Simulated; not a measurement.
# BaAs2Pd2: further runs on the relaxed cell

An exercise on one series of results from a longer session: the logs are not shown, and one member is left open.

Program: an electronic-structure code. Level of theory: DFT PBE, scalar-relativistic, plane waves, PAW. These are calculated values, not measurements.

1 further run of the same task is left out (set aside as unsound or not needed).

## The system as given

The structure is tetragonal, space group P4/mmm (No. 123). Conventional cell: a = 4.411 Å, b = 4.411 Å, c = 5.779 Å, α = 90.00°, β = 90.00°, γ = 90.00°. Ba (site symmetry 4/mmm) has 8 As at 3.48 Å and 8 Pd at 3.63 Å as nearest neighbours. Around As (site symmetry 4mm) lie 4 Pd at 2.58 Å and 1 As at 2.69 Å and 4 Ba at 3.48 Å. Pd (site symmetry mmm) has 4 As at 2.58 Å as nearest neighbours.

Coordinates:

```
Ba As Pd
1.0
     4.41064    0.00000    0.00000
     0.00000    4.41064    0.00000
     0.00000    0.00000    5.77888
Ba As Pd
1 2 2
Direct
  0.00000 0.00000 0.00000
  0.50000 0.50000 0.73260
  0.50000 0.50000 0.26740
  0.50000 0.00000 0.50000
  0.00000 0.50000 0.50000
```

It goes back to an entry of the Materials Project.

This cell was relaxed beforehand with the same method: volume 22.48 Å³/atom, gap on the mesh none (metal).

The first run:

Input file input.yaml:

```yaml
crystal:
  lattice:
    - [4.4106355408, 0.0, 0.0]
    - [0.0, 4.4106355408, 0.0]
    - [0.0, 0.0, 5.778880497]
  atoms:
    - { symbol: Ba, position: [0.0, 0.0, 0.0] }
    - { symbol: As, position: [0.5, 0.5, 0.7326041374] }
    - { symbol: As, position: [0.5, 0.5, 0.2673958626] }
    - { symbol: Pd, position: [0.5, 0.0, 0.5] }
    - { symbol: Pd, position: [0.0, 0.5, 0.5] }
basis:
  ecutwfc: 420
kpoints:
  mp_grid: { grid: [8, 8, 6] }
  band_path:
    path:
      - [[0.0, 0.0, 0.0], [0.0, 0.5, 0.0], [0.5, 0.5, 0.0], [0.0, 0.0, 0.0], [0.0, 0.0, 0.5], [0.0, 0.5, 0.5], [0.5, 0.5, 0.5], [0.0, 0.0, 0.5]]
      - [[0.0, 0.5, 0.0], [0.0, 0.5, 0.5]]
      - [[0.5, 0.5, 0.0], [0.5, 0.5, 0.5]]
    npoints: 14
hamiltonian:
  xc: pbe
scf:
  occupations: { method: gaussian, width: 0.1 }
output:
  forces: true
  stress: true
  eigenvalues: true
  populations: true
  dos: { projected: true, de: 0.02, nscf_kmesh: { grid: [12, 12, 9] } }
  bader: true
```

Steps of the session up to this table: Electronic structure at the relaxed geometry; Level of theory: r2SCAN; Level of theory: PBE with spin-orbit coupling; The same geometry with LDA.

One table of the session follows, with a row left open; its other results are not shown here.

```
                       level  pressure (GPa)
                         PBE             0.0
                      r2SCAN               ?
PBE with spin-orbit coupling             0.0
                         LDA            -6.6
```

Estimate the missing values for r2SCAN.

As computed: pressure (GPa): -1.5. In the column «pressure (GPa)» it lies between LDA (-6.6) and PBE (0.0).

All at the geometry relaxed with the first.

Limits of these values: The projections leave out shells that the potentials don't hold, such as empty d states.

Wall time of the runs with 5 atoms in the input, where recorded: PBE single point, 50 s on 2 threads; PBE cell relaxation, 65 s on 2 threads; LDA single point, 1.8 min on one thread; r2SCAN single point, 2.8 min on one thread; PBE single point with spin-orbit coupling, 5 min on one thread. They ran on Arm Neoverse V1 (where recorded). The times give a sense of scale, and aren't a controlled comparison. Some hosts were shared, and the program was a development build.
